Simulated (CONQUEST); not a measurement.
**PbSe (Clausthalite) under changes of volume**

One of the cells (28.671 Å³/atom); the others are scaled copies at fixed shape and fractional positions:

```
Pb Se
1.0
     4.32841    0.00000    0.00000
     0.00000    4.32841    0.00000
     0.00000    0.00000    6.12130
Pb Se
2 2
Cartesian
  0.0000 0.0000 0.0000
  2.1642 2.1642 3.0606
  0.0000 0.0000 3.0606
  2.1642 2.1642 0.0000
```

| Quantity | Value |
| --- | --- |
| Program | CONQUEST 1.3 |
| Functional | PBE |
| Potentials or basis | PseudoDojo NC PBE, SZ, grid of 48 × 48 × 60 points |
| k mesh | 6 × 6 × 5 |
| Occupations | fermi-dirac, width 0.05 eV |
| Spin | no spin polarisation |

```tsv
volume (Å³/atom)	energy over the lowest point (meV/atom)	pressure (GPa)
26.951	?	?
27.524	100.51	9.7
28.097	68.97	7.9
28.671	43.97	6.2
29.244	24.68	4.7
29.818	10.21	3.4
30.391	0.00	2.3
```

What does the run at 26.951 Å³/atom give?

Energy over the lowest point 138.36 meV/atom; pressure 11.5 GPa.

Worked out: A Birch-Murnaghan fit of order 3 (a polynomial in V^(-2/3)) to the other rows has no minimum within the range. It gives 139.64 meV/atom at 26.951 Å³/atom, against the run's 138.36, and -dE/dV = 12.1 GPa, against 11.5.

Energies are extrapolated to zero smearing.

Caveats: the atomic basis is small; the basis of atomic orbitals isn't converged, which shifts pressures, moduli and gaps; the run breaks the cell's symmetry a little (some runs).

Time and hardware: 7 timed runs behind this (PBE equation of state) needed 19 to 21 s of wall time each (median 20 s), on one thread of AMD EPYC 7B13 (Zen 3). Launch command: `Conquest`. The hosts were shared, so the times are rough.
